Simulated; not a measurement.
YN:

```
CELL_PARAMETERS angstrom
0.00000 2.64799 2.64799
2.64799 0.00000 2.64799
2.64799 2.64799 0.00000
ATOMIC_POSITIONS crystal
Y 0.00000 0.00000 0.00000
N 0.25000 0.25000 0.25000
```

The cell comes from a database or a generator and needn't be the stable form of this composition.

* Program: an electronic-structure code
* Task: relaxation of cell and atoms
* Functional: PBEsol
* Potentials or basis: built-in PAW
* Cutoff: 420 eV (not typed: the program's choice for these potentials)
* k mesh: 9 × 9 × 9
* Occupations: fermi-dirac, width 0.05 eV
* Spin: no spin polarisation

At the start: volume 18.57 Å³/atom.

Where does the relaxation end?

It ends after 7 steps and the volume is 17.84 Å³/atom (-3.9 %); space group F-43m (No. 216, to 0.05 Å).

The path:
| step | energy change (eV) | largest force (eV/Å) | volume (Å³) |
| --- | --- | --- | --- |
| 1 | 0.0000 | 0.0000 | 37.13 |
| 2 | -0.0178 | 0.0000 | 34.98 |
| 3 | -0.0224 | 0.0000 | 35.75 |
| 4 | -0.0225 | 0.0000 | 35.71 |
| 5 | -0.0207 | 0.0000 | 35.71 |
| 6 | -0.0208 | 0.0000 | 35.68 |
| 7 | -0.0206 | 0.0000 | 35.68 |

Final structure:
```yaml
crystal:
  lattice:
    - [0.00000, 2.61306, 2.61306]
    - [2.61306, 0.00000, 2.61306]
    - [2.61306, 2.61306, 0.00000]
  atoms:
    - { symbol: Y, position: [0.00000, 0.00000, 0.00000] }
    - { symbol: N, position: [0.25000, 0.25000, 0.25000] }
```

Caveat: the plane-wave basis is chosen anew once the cell has moved, so the energies of steps on either side of that aren't comparable; the PAW data sets come from PBE, with cores solved anew for the run's functional, which leaves a small shift of forces and pressure.

Time and hardware: the PBEsol cell relaxation behind this (2 atoms in its input) took 8 s on 2 threads of Arm Neoverse V1, with a peak memory of 0.31 GiB. Command: `dft run input.yaml --threads 2 --pin off --max-ram 5632MiB --backend cpu --events-out ev --progress --plain --runs-dir out`. The host was shared with other jobs. The program was a development build.
